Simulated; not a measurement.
Input of a run:

Contents of input.yaml:

```yaml
crystal:
  lattice:
    - [5.26, 0.0, 0.0]
    - [0.0, 5.068, 0.0]
    - [0.0, 0.0, 5.077]
  atoms:
    - { symbol: Zr, position: [0.53, 0.733, 0.25] }
    - { symbol: Zr, position: [0.47, 0.267, 0.75] }
    - { symbol: Zr, position: [0.03, 0.267, 0.25] }
    - { symbol: Zr, position: [0.97, 0.733, 0.75] }
    - { symbol: O, position: [0.729, 0.463, 0.5] }
    - { symbol: O, position: [0.271, 0.537, 0.0] }
    - { symbol: O, position: [0.229, 0.537, 0.5] }
    - { symbol: O, position: [0.771, 0.463, 0.0] }
    - { symbol: O, position: [0.861, 0.932, 0.394] }
    - { symbol: O, position: [0.139, 0.068, 0.894] }
    - { symbol: O, position: [0.361, 0.068, 0.394] }
    - { symbol: O, position: [0.639, 0.932, 0.894] }
hamiltonian:
  xc: pbe
  pseudopotentials: { kind: paw }
kpoints:
  mp_grid: { grid: [5, 5, 5] }
scf:
  occupations: { method: gaussian, width: 0.013 }
output:
  forces: true
  stress: true
  eigenvalues: true
```

Potentials or basis: built-in PAW.

The run is started by

```bash
$ dft run input.yaml --threads 4 --pin off --max-ram 11264MiB --backend cpu --events-out ev --progress --plain --runs-dir out
```

Problem. What does it give for the band gap on the k mesh?

Solution. 3.89 eV, indirect (least direct gap 4.08 eV).

Problem. Estimate the largest force.

Solution. 0.236 eV/Å.

Forces on the atoms (eV/Å):
```
Zr   0.004  0.181  0.152
Zr  -0.004 -0.181  0.152
Zr   0.004 -0.181  0.152
Zr  -0.004  0.181  0.152
O    0.075 -0.001 -0.119
O   -0.075  0.001 -0.119
O    0.075  0.001 -0.119
O   -0.075 -0.001 -0.119
O    0.191  0.126 -0.033
O   -0.191 -0.126 -0.033
O    0.191 -0.126 -0.033
O   -0.191  0.126 -0.033
```

Caveat: odd divisions of the mesh miss points on the zone boundary, where band edges often lie, so the gap on the mesh can be too wide. A k mesh can miss the band edges.

Timing: a run of the PBE single point behind this (12 atoms in its input) needed 5.1 s on 4 threads of Intel Xeon Platinum 8375C (Ice Lake), with a peak memory of 0.61 GiB. The host was shared, so the time is rough. The program was a development build.
